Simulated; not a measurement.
Crystal: KNi2S2.

```
Ni K S
1.0
    -1.89550    1.89550    6.41450
     1.89550   -1.89550    6.41450
     1.89550    1.89550   -6.41450
Ni K S
2 1 2
Direct
  0.25000 0.75000 0.50000
  0.75000 0.25000 0.50000
  0.00000 0.00000 0.00000
  0.64000 0.64000 0.00000
  0.36000 0.36000 0.00000
```

- Program: an electronic-structure code
- Task: relaxation of cell and atoms
- Functional: PBE
- Dispersion: D4
- Potentials or basis: built-in PAW
- Cutoff: 420 eV (not typed: the program's choice for these potentials)
- k mesh: 10 × 10 × 10
- Occupations: fermi-dirac, width 0.05 eV
- Spin: collinear spin, ferromagnetic start
- Starting moments: [1.0, 1.0, 0.0, 0.0, 0.0] μB

At the start: volume 18.44 Å³/atom.

Q: How do energy, volume and symmetry change on relaxing?

A: It ends after 9 steps and the volume is 17.53 Å³/atom (-4.9 %); space group I4/mmm (No. 139, to 0.05 Å); moment 0.00 μB per cell.

The path:
| step | energy change (eV) | largest force (eV/Å) | volume (Å³) |
| --- | --- | --- | --- |
| 1 | 0.0000 | 1.2313 | 92.19 |
| 2 | -0.1512 | 0.6095 | 92.06 |
| 3 | -0.2112 | 0.0854 | 88.94 |
| 4 | -0.2158 | 0.0538 | 88.65 |
| 5 | -0.2183 | 0.0967 | 88.28 |
| 6 | -0.2380 | 0.0937 | 87.12 |
| 7 | -0.2392 | 0.0558 | 87.73 |
| 8 | -0.2397 | 0.0007 | 87.64 |
| 9 | -0.2389 | 0.0006 | 87.64 |

Final structure:
```cif
data_structure
_symmetry_space_group_name_H-M 'P 1'
_symmetry_Int_Tables_number 1
_cell_length_a 6.7421
_cell_length_b 6.7421
_cell_length_c 6.7421
_cell_angle_alpha 147.607
_cell_angle_beta 147.607
_cell_angle_gamma 46.466
_cell_volume 87.64
loop_
_atom_site_label
_atom_site_type_symbol
_atom_site_fract_x
_atom_site_fract_y
_atom_site_fract_z
_atom_site_occupancy
Ni1 Ni 0.25000 0.75000 0.50000 1
Ni2 Ni 0.75000 0.25000 0.50000 1
K1 K 0.00000 0.00000 0.00000 1
S1 S 0.65094 0.65094 0.00000 1
S2 S 0.34906 0.34906 0.00000 1
```

Caveat: the plane-wave basis is chosen anew once the cell has moved, so the energies of steps on either side of that aren't comparable; the starting moments weren't kept.

The PBE+D4 cell relaxation behind this (5 atoms in its input) took 68 s of wall time on 2 threads of AMD EPYC 9R45 (Zen 5), with a peak memory of 0.81 GiB. Command: `dft run input.yaml --threads 2 --pin off --max-ram 5632MiB --backend cpu --events-out ev --progress --plain --runs-dir out`. The host was shared, so the time is rough. The program was a development build.
